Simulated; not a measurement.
Defect calculation, host Si

Method: DFT PBE, scalar-relativistic, plane waves, PAW. Run with 420 eV cutoff, 2×2×2 k-mesh, Gaussian smearing of 0.01 eV, collinear spin in charge +1 alone.

Host crystal, relaxed:

```xyz
2
Lattice="0.0000 2.7350 2.7350 2.7350 0.0000 2.7350 2.7350 2.7350 0.0000" Properties=species:S:1:pos:R:3 pbc="T T T"
Si    4.1026    4.1026    4.1026
Si    2.7350    2.7350    2.7350
```

Supercell of 54 atoms, rows in host cell vectors: 0 0 -3; 0 -3 0; -3 0 0. Atoms relax at the host's cell from a start displaced at random by 0.06 Å near the defect, so other minima may exist. The cell is small, so energies carry finite-size errors of tenths of an eV. The host's Kohn–Sham gap is 0.61 eV. Atoms are taken from and returned to the elements' standard states. Charged cells are corrected for image charges with the computed static dielectric tensor (mean 13.0) and aligned with the host's potential at far atoms (alignment terms reach 0.07 eV; the program doubts the alignment in some charges, where it is up to 0.07 eV). No band-filling term is added, and the Fermi level counts from the host's valence band top.

The defect is a foreign atom on a Si site at (0.750, 0.750, 0.750) of the host cell.

| charge | E_f at the valence band top (eV) | over the neutral state (eV) | moment (μB) | largest move (Å) | atoms near the site |
| --- | --- | --- | --- | --- | --- |
| +2 | 0.77 | -0.25 | 0.00 | 0.09 | 4 Si at 2.46 Å |
| +1 | 0.63 | -0.39 | 0.25 | 0.10 | 3 Si at 2.46 Å, 1 Si at 2.47 Å |
| 0 | 1.02 | 0.00 | 0.00 | 0.10 | 3 Si at 2.46 Å, 1 Si at 2.47 Å |

Among the charges computed the stable one is +1 at the valence band top, changing to 0 at 0.39 eV. In charge +2 the extra carrier would gain by moving to a band edge of the host, so it isn't bound in the gap. In charge +1 the cell has partly filled bands: a level of the defect may be part filled, the carrier may sit in the host's bands, or levels may cross between the k points, so transitions that involve it are doubtful. Fractional moments come from partly filled bands of the small cell.

(1) Which element is it? Judge by the nearest distance in charge 0 and covalent radii.
A. S
B. Cs
C. K
D. N
E. Rb

Results:

(1) A. The nearest neighbour is Si at 2.46 Å, and the summed covalent radii with Si are 3.55 Å for Cs, 3.14 Å for K, 1.82 Å for N, 3.31 Å for Rb, 2.16 Å for S, so S fits best. Bonds can miss such sums by a tenth of an ångström or more.

Cost: 4 runs of about 87 core-minutes in all, on AMD EPYC (Zen 3) (shared hosts).